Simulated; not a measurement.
# YAu: one input, then a changed one

The cell is COD entry 1510318, as deposited and not checked against the literature; nothing was relaxed.

First run: DFT, PBE, all-electron LAPW, scalar-relativistic.

Command: `dft run input.yaml --threads 1 --pin off --max-ram 2048MiB --backend cpu --events-out ev --progress --plain --runs-dir out` The run took about 33 s on 1 thread of a shared machine.

```yaml
crystal:
  lattice:
    - [3.559, 0.0, 0.0]
    - [0.0, 3.559, 0.0]
    - [0.0, 0.0, 3.559]
  atoms:
    - { symbol: "Y", position: [0.5, 0.5, 0.5] }
    - { symbol: Au, position: [0.0, 0.0, 0.0] }
kpoints:
  mp_grid: { grid: [10, 10, 10] }
  band_path:
    path:
      - [0.0, 0.0, 0.0]
      - [0.0, 0.5, 0.0]
      - [0.5, 0.5, 0.0]
      - [0.0, 0.0, 0.0]
      - [0.5, 0.5, 0.5]
      - [0.0, 0.5, 0.0]
      - [0.5, 0.5, 0.5]
      - [0.5, 0.5, 0.0]
    npoints: 8
scf:
  occupations: { method: fermi_dirac, width: 0.05 }
hamiltonian:
  xc: pbe
  pseudopotentials: { kind: all_electron, lapw: { basis_error: 0.001 } }
output:
  forces: true
  stress: true
  eigenvalues: true
  fatbands: true
  populations: true
  dos: { projected: true, de: 0.2, e_range: [-14, 8] }
```

Result: converged; pressure 3.81 GPa; no gap on the k mesh; 11 SCF iterations.

No spin–orbit coupling, which matters for the heavy atoms here.

A second input differs as follows:

```diff
@@ -21,5 +21,5 @@
     npoints: 8
 scf:
-  occupations: { method: fermi_dirac, width: 0.05 }
+  max_iter: 60
 hamiltonian:
   xc: pbe
@@ -29,6 +29,4 @@
   stress: true
   eigenvalues: true
-  fatbands: true
   populations: true
-  dos: { projected: true, de: 0.2, e_range: [-14, 8] }
```

**Question.** What is wrong with it, and what does the program do?

**Answer.** The fault is no occupation method. The run refused before any iteration. The log ends:
```
Error: YAML parse error: `scf.occupations.method` is required: fixed only where the cell keeps a band gap throughout the run, explicit beside scf.occupations.values (under evaluate: without them), else a smearing such as fermi_dirac (scf.occupations.width is optional; its entry in the input reference gives the default)
```
